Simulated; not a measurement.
AlGaN2 (P-4m2) from a database structure, relaxed with r2SCAN, was run under altered settings. All numbers are computed, without spin polarisation but where a row says otherwise.

```xyz
4
Lattice="3.1385 0.0000 0.0000 0.0000 3.1385 0.0000 0.0000 0.0000 4.4227" Properties=species:S:1:pos:R:3 pbc="T T T"
Al    1.5692    1.5692    2.2114
Ga    0.0000    0.0000    0.0000
N     1.5692    0.0000    3.2688
N     0.0000    1.5692    1.1539
```

The base run's other keys:
```yaml
kpoints:
  mp_grid: { grid: [6, 6, 4] }
hamiltonian:
  xc: pbe
scf:
  occupations: { method: fixed }
  n_extra_bands: 5
```

It takes 6 iterations with 855 plane waves at 420 eV and 30 k points, and leaves a mean stress of +5.42 GPa. The gap over this mesh is 2.851 eV. It ran on 4 threads of Arm Neoverse N1, on a shared host.

Outcomes, with energy and stress as changes against the base:
```tsv
setting	outcome	ΔF (meV/atom)	Δ mean stress (GPa)	gap on the mesh (eV)	iterations	wall time
kpoints.mp_grid.grid: [2, 2, 2]	converged	+258	+0.97	2.750	7	0.51 s
accuracy: high	converged	0.0	0.00	2.851	8	1.4 s
hamiltonian.xc: r2scan (cutoff then 500 eV)	converged	–	-5.43	3.368	8	3.1 s
scf.occupations: gaussian 0.5	converged	0.0	0.00	2.851	6	1.2 s
scf.convergence.dr2_threshold: 1e-12	converged	0.0	0.00	2.851	9	1.5 s
hamiltonian.dispersion: d4	converged	-355	-5.21	2.851	6	1.4 s
hamiltonian.xc: pbesol	converged	–	-4.90	2.792	6	1.3 s
hamiltonian.dispersion: d3bj	converged	-262	-3.98	2.851	6	1.2 s
basis.xc_grid: 3	converged	0.0	0.00	2.851	6	1.2 s
scf.eigensolver.kind: dense	converged	0.0	0.00	2.851	6	51 s
scf.occupations: cold 0.5 (narrowed to 0.41 eV by the program)	converged	0.0	0.00	2.851	7	1.4 s
basis.ecutrho_ratio: 2	converged, warned	-4.5	+0.48	2.852	6	1.1 s
hamiltonian.pseudopotentials: ultrasoft	refused	–	–	–	–	0.04 s
```
A dash marks a value that wasn't obtained or can't be compared. Stress is positive in compression. The base took 1.2 s.

- kpoints.mp_grid.grid: [2, 2, 2]. The free energy moves by +258 meV an atom, the mean stress by +0.97 GPa (single components by up to 6.0) and the gap on the mesh by -0.101 eV (to 2.750). The mesh is too coarse.
- hamiltonian.xc: r2scan. The cutoff follows the functional, from 420 to 500 eV. The mean stress moves by -5.43 GPa and the gap on the mesh by +0.517 eV (to 3.368). It's another functional on the same cell, so totals aren't comparable.
- hamiltonian.dispersion: d4. The free energy moves by -355 meV an atom, the mean stress by -5.21 GPa and the gap on the mesh by 0.000 eV (to 2.851). D4, pair terms with charge-dependent coefficients and a three-body term, adds to energy, forces and stress after the SCF and leaves the bands alone.
- hamiltonian.dispersion: d3bj. The free energy moves by -262 meV an atom, the mean stress by -3.98 GPa and the gap on the mesh by 0.000 eV (to 2.851). A pairwise correction adds to energy, forces and stress after the SCF and leaves the bands alone.
- basis.ecutrho_ratio: 2. The free energy moves by -4.5 meV an atom, the mean stress by +0.48 GPa and the gap on the mesh by +0.001 eV (to 2.852). A density grid this coarse aliases the density, so the change is an error. Warned: cutoff below recommended.
- hamiltonian.pseudopotentials: ultrasoft. The input is refused before any iteration. Error: YAML parse error: line 15 column 29: unknown variant `uspp`, expected one of nc, nc_fr, paw, paw_fr, all_electron

Within 1 meV an atom, 0.1 GPa and 0.005 eV of the base stay: accuracy: high; scf.occupations: gaussian 0.5; scf.convergence.dr2_threshold: 1e-12; basis.xc_grid: 3; scf.eigensolver.kind: dense; scf.occupations: cold 0.5.

Spin-orbit coupling is left out.
